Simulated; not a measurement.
CuO:

```xyz
4
Lattice="1.9910 -2.1536 0.0000 1.9910 2.1536 0.0000 0.0000 0.0000 5.1559" Properties=species:S:1:pos:R:3 pbc="T T T"
Cu    0.9955   -1.0768    0.0000
Cu    0.9955    1.0768    2.5780
O     1.9910    0.0000    1.2890
O     1.9910    0.0000    3.8669
```

Measurements of this composition are mostly on another form, of space group No. 15.

Base run:

| Quantity | Value |
| --- | --- |
| Program | unnamed code |
| Functional | PBEsol |
| Potentials or basis | all-electron LAPW, scalar-relativistic |
| Cutoff | 406 eV |
| Density cutoff | 1622 eV |
| Basis error allowed | 0.002 eV/atom |
| k mesh | 9 × 9 × 5 |
| Occupations | fermi-dirac, width 0.05 eV |
| Spin | no spin polarisation |
| Hubbard terms | Cu d U = 2 eV |

Its results: band gap on the k mesh none (metal or under the smearing width); pressure -5.1 GPa.

**Question.** The run is repeated on the same cell with these changes: hubbard terms from Cu d U = 2 eV to Cu d U = 6 eV. What comes out?

**Answer.** Band gap on the k mesh none (metal or under the smearing width); pressure -2.7 GPa.

Caveats: U is the effective U less J, on atomic orbitals that reach past the spheres; the run has no spin polarisation; U without spin polarisation on a metal has little footing.

Not every run made on this cell is shown here.

Run times: of two timed runs behind this (inputs of 4 atoms), the shorter took 24 s of wall time and the longer 25 s, on 2 threads of Arm Neoverse V2. Launch command: `dft run input.yaml --threads 2 --pin off --max-ram 8192MiB --backend cpu --events-out ev --progress --plain --runs-dir out`. The hosts were shared, so the times are rough. The program was a development build.
